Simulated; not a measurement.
Geometry optimisation: input, command and trajectory.

```yaml
crystal:
  lattice:
    - [-1.450240897, 1.450240897, 7.8015185116]
    - [1.450240897, -1.450240897, 7.8015185116]
    - [1.450240897, 1.450240897, -7.8015185116]
  atoms:
    - { symbol: Cr, position: [0.19756669, 0.19756669, 0.0] }
    - { symbol: Cr, position: [0.94756669, 0.44756669, 0.5] }
    - { symbol: Cr, position: [0.55243331, 0.05243331, 0.5] }
    - { symbol: Cr, position: [0.80243331, 0.80243331, 0.0] }
    - { symbol: B, position: [0.34227217, 0.34227217, 0.0] }
    - { symbol: B, position: [0.09227217, 0.59227217, 0.5] }
    - { symbol: B, position: [0.40772783, 0.90772783, 0.5] }
    - { symbol: B, position: [0.65772783, 0.65772783, 0.0] }
basis:
  ecutwfc: 420
kpoints:
  mp_grid: { grid: [8, 8, 8] }
hamiltonian:
  xc: pbe
scf:
  occupations: { method: gaussian, width: 0.1 }
  lower_state_search: "off"
output:
  forces: true
  stress: true
  eigenvalues: true
relax:
  adjacent_minimum: "off"
  f_tol: 0.04
  max_steps: 70
  cell: { stress_tol: 0.4 }
```

```bash
dft run input.yaml --threads 4 --pin off --max-ram 10240MiB --backend cpu --events-out ev --progress --plain --runs-dir out
```

Level of theory: DFT PBE, scalar-relativistic, plane waves, PAW.

Of 4 frames 4 are shown, positions in Å and forces in eV/Å; the SCF threshold varies from step to step. Steps run on the plane waves of an earlier cell, with a Pulay correction in the pressure. The basis is chosen afresh for the last frame, the zero of the energies, and at times for earlier ones too; energy and pressure step there, also at an unchanged geometry. Spin polarisation was left out; whether the Cr atoms would carry moments isn't shown by this run.

```xyz
8
Lattice="-1.4502 1.4502 7.8015 1.4502 -1.4502 7.8015 1.4502 1.4502 -7.8015" Properties=species:S:1:pos:R:3:forces:R:3 pbc="T T T" step=1 free_energy_over_end_meV_per_atom=2.18 pressure_GPa=5.01
Cr    0.0000    0.0000    3.0826    0.0000    0.0000   -0.0037
Cr    0.0000    1.4502    6.9834    0.0000    0.0000   -0.0037
Cr    0.0000    1.4502    0.8181    0.0000    0.0000    0.0037
Cr    0.0000    0.0000   12.5204    0.0000    0.0000    0.0037
B     0.0000    0.0000    5.3405    0.0000    0.0000    0.0696
B     1.4502    0.0000    1.4397    0.0000    0.0000    0.0696
B     1.4502    0.0000    6.3618    0.0000    0.0000   -0.0696
B     0.0000    0.0000   10.2626    0.0000    0.0000   -0.0696
8
Lattice="-1.4556 1.4556 7.8256 1.4556 -1.4556 7.8256 1.4556 1.4556 -7.8256" Properties=species:S:1:pos:R:3:forces:R:3 pbc="T T T" step=2 free_energy_over_end_meV_per_atom=0.42 pressure_GPa=1.77
Cr    0.0000    0.0000    3.0901    0.0000    0.0000    0.0331
Cr    0.0000    1.4556    7.0029    0.0000    0.0000    0.0331
Cr    0.0000    1.4556    0.8227    0.0000    0.0000   -0.0331
Cr    0.0000    0.0000   12.5612    0.0000    0.0000   -0.0331
B     0.0000    0.0000    5.3593    0.0000    0.0000    0.0362
B     1.4556    0.0000    1.4464    0.0000    0.0000    0.0362
B     1.4556    0.0000    6.3792    0.0000    0.0000   -0.0362
B     0.0000    0.0000   10.2920    0.0000    0.0000   -0.0362
8
Lattice="-1.4589 1.4589 7.8341 1.4589 -1.4589 7.8341 1.4589 1.4589 -7.8341" Properties=species:S:1:pos:R:3:forces:R:3 pbc="T T T" step=3 free_energy_over_end_meV_per_atom=0.18 pressure_GPa=0.03
Cr    0.0000    0.0000    3.0939    0.0000    0.0000    0.0065
Cr    0.0000    1.4589    7.0109    0.0000    0.0000    0.0065
Cr    0.0000    1.4589    0.8232    0.0000    0.0000   -0.0065
Cr    0.0000    0.0000   12.5743    0.0000    0.0000   -0.0065
B     0.0000    0.0000    5.3667    0.0000    0.0000    0.0167
B     1.4589    0.0000    1.4497    0.0000    0.0000    0.0167
B     1.4589    0.0000    6.3844    0.0000    0.0000   -0.0167
B     0.0000    0.0000   10.3014    0.0000    0.0000   -0.0167
8
Lattice="-1.4589 1.4589 7.8341 1.4589 -1.4589 7.8341 1.4589 1.4589 -7.8341" Properties=species:S:1:pos:R:3:forces:R:3 pbc="T T T" step=4 free_energy_over_end_meV_per_atom=0.00 pressure_GPa=0.04
Cr    0.0000    0.0000    3.0939    0.0000    0.0000    0.0062
Cr    0.0000    1.4589    7.0109    0.0000    0.0000    0.0062
Cr    0.0000    1.4589    0.8232    0.0000    0.0000   -0.0062
Cr    0.0000    0.0000   12.5743    0.0000    0.0000   -0.0062
B     0.0000    0.0000    5.3667    0.0000    0.0000    0.0170
B     1.4589    0.0000    1.4497    0.0000    0.0000    0.0170
B     1.4589    0.0000    6.3844    0.0000    0.0000   -0.0170
B     0.0000    0.0000   10.3014    0.0000    0.0000   -0.0170
```

It took 9.5 s on 4 threads of Arm Neoverse V2, on a shared host, peak memory 0.47 GiB.

The k mesh is coarse.